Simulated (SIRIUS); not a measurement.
A run of SIRIUS 7.12.0:

sirius.json

```json
{
  "control": {
    "processing_unit": "cpu",
    "std_evp_solver_name": "lapack",
    "gen_evp_solver_name": "lapack",
    "verbosity": 2,
    "print_forces": true,
    "ortho_rf": true,
    "use_second_variation": true,
    "rmt_max": 3.0,
    "num_bands_to_print": 24,
    "save_wf": true
  },
  "parameters": {
    "electronic_structure_method": "full_potential_lapwlo",
    "xc_functionals": ["XC_GGA_X_PBE_SOL", "XC_GGA_C_PBE_SOL"],
    "core_relativity": "dirac",
    "valence_relativity": "iora",
    "num_fv_states": 60,
    "smearing": "fermi_dirac",
    "smearing_width": 0.0018374661,
    "pw_cutoff": 20,
    "gk_cutoff": 3.71,
    "lmax_apw": 10,
    "lmax_rho": 8,
    "lmax_pot": 8,
    "num_mag_dims": 1,
    "auto_rmt": 0,
    "ngridk": [6, 6, 5],
    "shiftk": [0, 0, 0],
    "num_dft_iter": 80,
    "energy_tol": 1e-07,
    "density_tol": 1e-05,
    "use_symmetry": true
  },
  "settings": {"tol_ne": 1e-10},
  "iterative_solver": {"type": "exact"},
  "mixer": {"type": "anderson", "beta": 0.4, "max_history": 8},
  "unit_cell": {
    "lattice_vectors": [[8.0559024693, 0.0, 0.0], [0.0, 8.0559024693, 0.0], [0.0, 0.0, 11.6766177241]],
    "atom_types": ["As", "Li", "Mn"],
    "atom_files": {"As": "As.json", "Li": "Li.json", "Mn": "Mn.json"},
    "atoms": {
      "As": [[0.5, 0.0, 0.242, 0.0, 0.0, 0.0], [0.0, 0.5, 0.758, 0.0, 0.0, 0.0]],
      "Li": [[0.5, 0.5, 0.5, 0.0, 0.0, 0.0], [0.0, 0.0, 0.5, 0.0, 0.0, 0.0]],
      "Mn": [[0.5, 0.5, 0.0, 0.0, 0.0, 4.0], [0.0, 0.0, 0.0, 0.0, 0.0, 4.0]]
    }
  }
}
```

Contents of As.json:

```json
{
  "name": "arsenic",
  "symbol": "As",
  "number": 33,
  "mass": 74.9216,
  "rmin": 1e-06,
  "rmt": 2.37,
  "nrmt": 800,
  "rinf": 15.07,
  "core": "1s2s2p",
  "valence": [
    {"basis": [{"enu": -0.04, "dme": 0, "n": 0, "auto": 0}, {"enu": -0.04, "dme": 1, "n": 0, "auto": 0}]},
    {"l": 0, "n": 1, "basis": [{"enu": -0.0614, "dme": 0, "n": 0, "auto": 0}]},
    {"l": 1, "n": 2, "basis": [{"enu": 0.06, "dme": 0, "n": 0, "auto": 0}]},
    {"l": 2, "n": 3, "basis": [{"enu": 0.06, "dme": 0, "n": 0, "auto": 0}]},
    {"l": 3, "n": 4, "basis": [{"enu": 0.06, "dme": 0, "n": 0, "auto": 0}]}
  ],
  "lo": [
    {
      "l": 0,
      "basis": [{"enu": -0.0614, "dme": 0, "n": 0, "auto": 0}, {"enu": -0.0614, "dme": 1, "n": 0, "auto": 0}]
    },
    {
      "l": 0,
      "basis": [{"enu": -0.0614, "dme": 1, "n": 0, "auto": 0}, {"enu": -0.0614, "dme": 2, "n": 0, "auto": 0}]
    },
    {
      "l": 0,
      "basis": [{"enu": -6.6908, "dme": 0, "n": 3, "auto": 1}, {"enu": -6.6908, "dme": 1, "n": 3, "auto": 1}]
    },
    {
      "l": 0,
      "basis": [{"enu": -0.0614, "dme": 0, "n": 0, "auto": 0}, {"enu": 2.075, "dme": 0, "n": 0, "auto": 0}]
    },
    {"l": 1, "basis": [{"enu": 0.06, "dme": 0, "n": 0, "auto": 0}, {"enu": 0.06, "dme": 1, "n": 0, "auto": 0}]},
    {
      "l": 1,
      "basis": [{"enu": -4.6409, "dme": 0, "n": 3, "auto": 1}, {"enu": -4.6409, "dme": 1, "n": 3, "auto": 1}]
    },
    {
      "l": 1,
      "basis": [{"enu": -4.6409, "dme": 1, "n": 3, "auto": 1}, {"enu": 0.06, "dme": 0, "n": 0, "auto": 0}]
    },
    {"l": 1, "basis": [{"enu": 0.06, "dme": 0, "n": 0, "auto": 0}, {"enu": 3.3358, "dme": 0, "n": 0, "auto": 0}]},
    {"l": 2, "basis": [{"enu": 0.06, "dme": 0, "n": 0, "auto": 0}, {"enu": 0.06, "dme": 1, "n": 0, "auto": 0}]},
    {
      "l": 2,
      "basis": [{"enu": -1.2485, "dme": 0, "n": 3, "auto": 1}, {"enu": -1.2485, "dme": 1, "n": 3, "auto": 1}]
    },
    {
      "l": 2,
      "basis": [{"enu": -1.2485, "dme": 1, "n": 3, "auto": 1}, {"enu": 0.06, "dme": 0, "n": 0, "auto": 0}]
    },
    {"l": 2, "basis": [{"enu": 0.06, "dme": 0, "n": 0, "auto": 0}, {"enu": 3.7631, "dme": 0, "n": 0, "auto": 0}]},
    {"l": 3, "basis": [{"enu": 0.06, "dme": 0, "n": 0, "auto": 0}, {"enu": 0.06, "dme": 1, "n": 0, "auto": 0}]},
    {"l": 3, "basis": [{"enu": 0.06, "dme": 0, "n": 0, "auto": 0}, {"enu": 3.1578, "dme": 0, "n": 0, "auto": 0}]}
  ],
  "free_atom": [... radial grid and density of the free atom, the start of the SCF ...]
}
```

Li.json

```json
{
  "name": "lithium",
  "symbol": "Li",
  "number": 3,
  "mass": 6.941,
  "rmin": 1e-06,
  "rmt": 1.97,
  "nrmt": 800,
  "rinf": 22.46,
  "core": "",
  "valence": [
    {"basis": [{"enu": -0.04, "dme": 0, "n": 0, "auto": 0}, {"enu": -0.04, "dme": 1, "n": 0, "auto": 0}]},
    {"l": 0, "n": 1, "basis": [{"enu": 0.06, "dme": 0, "n": 0, "auto": 0}]},
    {"l": 1, "n": 2, "basis": [{"enu": 0.06, "dme": 0, "n": 0, "auto": 0}]},
    {"l": 2, "n": 3, "basis": [{"enu": 0.06, "dme": 0, "n": 0, "auto": 0}]},
    {"l": 3, "n": 4, "basis": [{"enu": 0.06, "dme": 0, "n": 0, "auto": 0}]}
  ],
  "lo": [
    {"l": 0, "basis": [{"enu": 0.06, "dme": 0, "n": 0, "auto": 0}, {"enu": 0.06, "dme": 1, "n": 0, "auto": 0}]},
    {
      "l": 0,
      "basis": [{"enu": -1.7127, "dme": 0, "n": 1, "auto": 1}, {"enu": -1.7127, "dme": 1, "n": 1, "auto": 1}]
    },
    {
      "l": 0,
      "basis": [{"enu": -1.7127, "dme": 1, "n": 1, "auto": 1}, {"enu": 0.06, "dme": 0, "n": 0, "auto": 0}]
    },
    {"l": 0, "basis": [{"enu": 0.06, "dme": 0, "n": 0, "auto": 0}, {"enu": 4.1828, "dme": 0, "n": 0, "auto": 0}]},
    {"l": 1, "basis": [{"enu": 0.06, "dme": 0, "n": 0, "auto": 0}, {"enu": 0.06, "dme": 1, "n": 0, "auto": 0}]},
    {"l": 1, "basis": [{"enu": 0.06, "dme": 1, "n": 0, "auto": 0}, {"enu": 0.06, "dme": 2, "n": 0, "auto": 0}]},
    {"l": 1, "basis": [{"enu": 0.06, "dme": 0, "n": 0, "auto": 0}, {"enu": 3.6159, "dme": 0, "n": 0, "auto": 0}]},
    {"l": 2, "basis": [{"enu": 0.06, "dme": 0, "n": 0, "auto": 0}, {"enu": 0.06, "dme": 1, "n": 0, "auto": 0}]},
    {"l": 2, "basis": [{"enu": 0.06, "dme": 1, "n": 0, "auto": 0}, {"enu": 0.06, "dme": 2, "n": 0, "auto": 0}]},
    {"l": 3, "basis": [{"enu": 0.06, "dme": 0, "n": 0, "auto": 0}, {"enu": 0.06, "dme": 1, "n": 0, "auto": 0}]}
  ],
  "free_atom": [... radial grid and density of the free atom, the start of the SCF ...]
}
```

Mn.json

```json
{
  "name": "manganese",
  "symbol": "Mn",
  "number": 25,
  "mass": 54.938045,
  "rmin": 1e-06,
  "rmt": 2.37,
  "nrmt": 800,
  "rinf": 15.98,
  "core": "1s2s2p",
  "valence": [
    {"basis": [{"enu": -0.04, "dme": 0, "n": 0, "auto": 0}, {"enu": -0.04, "dme": 1, "n": 0, "auto": 0}]},
    {"l": 0, "n": 1, "basis": [{"enu": 0.06, "dme": 0, "n": 0, "auto": 0}]},
    {"l": 1, "n": 2, "basis": [{"enu": 0.06, "dme": 0, "n": 0, "auto": 0}]},
    {"l": 2, "n": 3, "basis": [{"enu": 0.06, "dme": 0, "n": 0, "auto": 0}]},
    {"l": 3, "n": 4, "basis": [{"enu": 0.06, "dme": 0, "n": 0, "auto": 0}]}
  ],
  "lo": [
    {"l": 0, "basis": [{"enu": 0.06, "dme": 0, "n": 0, "auto": 0}, {"enu": 0.06, "dme": 1, "n": 0, "auto": 0}]},
    {
      "l": 0,
      "basis": [{"enu": -2.879, "dme": 0, "n": 3, "auto": 1}, {"enu": -2.879, "dme": 1, "n": 3, "auto": 1}]
    },
    {"l": 0, "basis": [{"enu": -2.879, "dme": 1, "n": 3, "auto": 1}, {"enu": 0.06, "dme": 0, "n": 0, "auto": 0}]},
    {"l": 0, "basis": [{"enu": 0.06, "dme": 0, "n": 0, "auto": 0}, {"enu": 2.9085, "dme": 0, "n": 0, "auto": 0}]},
    {"l": 1, "basis": [{"enu": 0.06, "dme": 0, "n": 0, "auto": 0}, {"enu": 0.06, "dme": 1, "n": 0, "auto": 0}]},
    {
      "l": 1,
      "basis": [{"enu": -1.7472, "dme": 0, "n": 3, "auto": 1}, {"enu": -1.7472, "dme": 1, "n": 3, "auto": 1}]
    },
    {
      "l": 1,
      "basis": [{"enu": -1.7472, "dme": 1, "n": 3, "auto": 1}, {"enu": 0.06, "dme": 0, "n": 0, "auto": 0}]
    },
    {"l": 1, "basis": [{"enu": 0.06, "dme": 0, "n": 0, "auto": 0}, {"enu": 3.3358, "dme": 0, "n": 0, "auto": 0}]},
    {"l": 2, "basis": [{"enu": 0.06, "dme": 0, "n": 0, "auto": 0}, {"enu": 0.06, "dme": 1, "n": 0, "auto": 0}]},
    {"l": 2, "basis": [{"enu": 0.06, "dme": 1, "n": 0, "auto": 0}, {"enu": 0.06, "dme": 2, "n": 0, "auto": 0}]},
    {"l": 2, "basis": [{"enu": 0.06, "dme": 0, "n": 0, "auto": 0}, {"enu": 2.8373, "dme": 0, "n": 0, "auto": 0}]},
    {"l": 3, "basis": [{"enu": 0.06, "dme": 0, "n": 0, "auto": 0}, {"enu": 0.06, "dme": 1, "n": 0, "auto": 0}]},
    {"l": 3, "basis": [{"enu": 0.06, "dme": 0, "n": 0, "auto": 0}, {"enu": 3.1578, "dme": 0, "n": 0, "auto": 0}]}
  ],
  "free_atom": [... radial grid and density of the free atom, the start of the SCF ...]
}
```

File sirius_start.json:

```json
{
  "control": {
    "processing_unit": "cpu",
    "std_evp_solver_name": "lapack",
    "gen_evp_solver_name": "lapack",
    "verbosity": 1,
    "print_forces": false,
    "ortho_rf": true,
    "use_second_variation": true,
    "rmt_max": 3.0,
    "num_bands_to_print": 24,
    "save_wf": false
  },
  "parameters": {
    "electronic_structure_method": "full_potential_lapwlo",
    "xc_functionals": ["XC_LDA_X", "XC_LDA_C_PW"],
    "core_relativity": "dirac",
    "valence_relativity": "iora",
    "num_fv_states": 60,
    "smearing": "fermi_dirac",
    "smearing_width": 0.0055123983,
    "pw_cutoff": 20,
    "gk_cutoff": 2.97,
    "lmax_apw": 10,
    "lmax_rho": 8,
    "lmax_pot": 8,
    "num_mag_dims": 1,
    "auto_rmt": 0,
    "ngridk": [2, 2, 2],
    "shiftk": [0, 0, 0],
    "num_dft_iter": 30,
    "energy_tol": 0.01,
    "density_tol": 0.05,
    "use_symmetry": true
  },
  "settings": {"tol_ne": 1e-10},
  "iterative_solver": {"type": "exact"},
  "mixer": {"type": "anderson", "beta": 0.4, "max_history": 8},
  "unit_cell": {
    "lattice_vectors": [[8.0559024693, 0.0, 0.0], [0.0, 8.0559024693, 0.0], [0.0, 0.0, 11.6766177241]],
    "atom_types": ["As", "Li", "Mn"],
    "atom_files": {"As": "As.json", "Li": "Li.json", "Mn": "Mn.json"},
    "atoms": {
      "As": [[0.5, 0.0, 0.242, 0.0, 0.0, 0.0], [0.0, 0.5, 0.758, 0.0, 0.0, 0.0]],
      "Li": [[0.5, 0.5, 0.5, 0.0, 0.0, 0.0], [0.0, 0.0, 0.5, 0.0, 0.0, 0.0]],
      "Mn": [[0.5, 0.5, 0.0, 0.0, 0.0, 4.0], [0.0, 0.0, 0.0, 0.0, 0.0, 4.0]]
    }
  }
}
```

Potentials or basis: all-electron FP-LAPW, apw+lo standard.

Launch:

```console
$ OMP_NUM_THREADS=1 sirius.scf --input=sirius_start.json --output=start.json
$ OMP_NUM_THREADS=1 sirius.scf --input=sirius.json --output=output.json --task=1
```

Hardware: 1 thread of Intel(R) Xeon(R) Platinum 8259CL CPU @ 2.50GHz (Skylake/Cascade Lake) (shared host).

Q: How long does it take, and how much memory?

A: Run time: 21 min on 1 thread of Intel(R) Xeon(R) Platinum 8259CL CPU @ 2.50GHz (Skylake/Cascade Lake), with other jobs on the host, peak memory 1.5 GiB. Counts: scf iterations 15, k points 30, plane waves 673, basis 923, bands 60.
